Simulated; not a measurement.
**ZnO: clamped-ion strain scan**

The calculation used DFT PBEsol, scalar-relativistic, plane waves, PAW. Cutoff 420 eV, Γ-centred 6×6×8 k-points, Gaussian smearing of 0.05 eV. No spin polarisation. Energies are free energies at this smearing, counted from the undisturbed cell; pressure is positive in compression.

Reference structure (relaxed at this level; this form isn't the usual structure):

```
Zn O
1.0
     5.51349    0.00000    0.00000
     0.00000    5.51349    0.00000
     0.00000    0.00000    3.24250
Zn O
4 4
Cartesian
  1.0039 1.0039 1.6212
  4.5096 4.5096 1.6212
  3.7606 1.7529 0.0000
  1.7529 3.7606 0.0000
  4.5099 1.0036 1.6212
  1.0036 4.5099 1.6212
  3.7603 3.7603 0.0000
  1.7531 1.7531 0.0000
```

The cell is strained by ε times the Voigt pattern (0, 0, 0, 0, 1, 0) (xx, yy, zz, yz, xz, xy; engineering shear) with fractional coordinates fixed.

(ε, ΔE (meV/atom)): (-0.0600, 9.9), (-0.0300, 2.5), (0.0000, 0.0), (0.0075, 0.1), (0.0150, 0.6), (0.0225, 1.4), (0.0375, 3.9), (0.0450, 5.6), (0.0525, 7.6)

By symmetry 0.0600 repeats -0.0600, -0.0450 repeats 0.0450, 0.0300 repeats -0.0300, -0.0150 repeats 0.0150 in energy, with the opposite slope along the path.

Cost: 9 runs of about 4 core-minutes in all, on Intel Xeon Processor @ 2.70GHz (shared hosts).